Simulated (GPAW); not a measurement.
Crystal: MnRh.

```
Rh Mn
1.0
     3.04400    0.00000    0.00000
     0.00000    3.04400    0.00000
     0.00000    0.00000    3.04400
Rh Mn
1 1
Direct
  0.50000 0.50000 0.50000
  0.00000 0.00000 0.00000
```

- Program: GPAW 26.7.0
- Task: relaxation of cell and atoms
- Functional: PBEsol
- Dispersion: D3(BJ)+ATM
- Potentials or basis: PAW data sets generated in the run's folder for this functional
- Cutoff: 600 eV
- Basis: pw
- k mesh: 9 × 9 × 9
- Occupations: fermi-dirac, width 0.05 eV
- Spin: collinear spin, ferromagnetic start
- Starting moments: [0.6, 4.0] μB

At the start: pressure -12.3 GPa; volume 14.10 Å³/atom.

**Question.** How do energy, volume and symmetry change on relaxing?

**Answer.** Over 4 steps the energy falls by 36.9 meV/atom and the volume is 13.21 Å³/atom (-6.4 %); space group Pm-3m (No. 221, to 0.05 Å); moment 4.01 μB per cell.

The path:
| step | energy change (eV) | largest force (eV/Å) | pressure (GPa) | volume (Å³) |
| --- | --- | --- | --- | --- |
| 1 | 0.0000 | 0.0000 | -12.28 | 28.21 |
| 2 | -0.0422 | 0.0000 | -8.43 | 27.56 |
| 3 | -0.0736 | 0.0000 | 0.97 | 26.29 |
| 4 | -0.0739 | 0.0000 | -0.02 | 26.41 |

Final structure:
```xyz
2
Lattice="2.9781 0.0000 0.0000 0.0000 2.9781 0.0000 0.0000 0.0000 2.9781" Properties=species:S:1:pos:R:3 pbc="T T T"
Rh    1.4890    1.4890    1.4890
Mn    0.0000    0.0000    0.0000
```

Caveat: each step starts from the last one's moments, so a moment once lost doesn't come back; the real-space grid changes only in steps as the cell moves; pairwise dispersion overbinds metals, which lowers pressure and volume.

The GPAW run behind this (2 atoms in its input) took 2.4 min on one thread of Arm Neoverse V2. The host was shared with other jobs, which can slow a run.
